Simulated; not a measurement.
MnIr:

```
CELL_PARAMETERS angstrom
2.72590 0.00000 0.00000
0.00000 2.72590 0.00000
0.00000 0.00000 3.64300
ATOMIC_POSITIONS crystal
Ir 0.00000 0.00000 0.00000
Mn 0.50000 0.50000 0.50000
```

```yaml
Program: an electronic-structure code
Task: relaxation of cell and atoms
Functional: LDA
Potentials_or_basis: built-in PAW
Cutoff: "420 eV (not typed: the program's choice for these potentials)"
k_mesh: 10 × 10 × 7
Occupations: fermi-dirac, width 0.05 eV
Spin: collinear spin, ferromagnetic start
Starting_moments: "[0.6, 4.0] μB"
```

At the start: volume 13.53 Å³/atom.

Task: Where does the relaxation end?

Result: It ends after 6 steps and the volume is 12.14 Å³/atom (-10.3 %); space group P4/mmm (No. 123, to 0.05 Å); moment 0.94 μB per cell.

The path:
```
step  energy change (eV)  largest force (eV/Å)  volume (Å³)
   1              0.0000                0.0000        27.07
   2             -0.2945                0.0000        23.92
   3             -0.3000                0.0000        24.37
   4             -0.3004                0.0000        24.28
   5             -0.3004                0.0000        24.28
   6             -0.2994                0.0000        24.28
```

Final structure:
```yaml
crystal:
  lattice:
    - [2.60196, 0.00000, 0.00000]
    - [0.00000, 2.60196, 0.00000]
    - [0.00000, 0.00000, 3.58566]
  atoms:
    - { symbol: Ir, position: [0.00000, 0.00000, 0.00000] }
    - { symbol: Mn, position: [0.50000, 0.50000, 0.50000] }
```

Caveat: the plane-wave basis is chosen anew once the cell has moved, so the energies of steps on either side of that aren't comparable; the volume moved by -10 % from the deposited cell, more than functionals usually miss; the moment fell far below its start of 4 μB, so a state of higher moment may lie lower in energy; the PAW data sets come from PBE, with cores solved anew for the run's functional, which leaves a small shift of forces and pressure; the starting moments weren't kept.

Run time: the LDA cell relaxation behind this (2 atoms in its input) took 55 s of wall time on 2 threads of Intel Xeon at 2.5 GHz (Skylake/Cascade Lake), with a peak memory of 0.41 GiB. The command was `dft run input.yaml --threads 2 --pin off --max-ram 5632MiB --backend cpu --events-out ev --progress --plain --runs-dir out`. The host was shared, and the program was a development build.
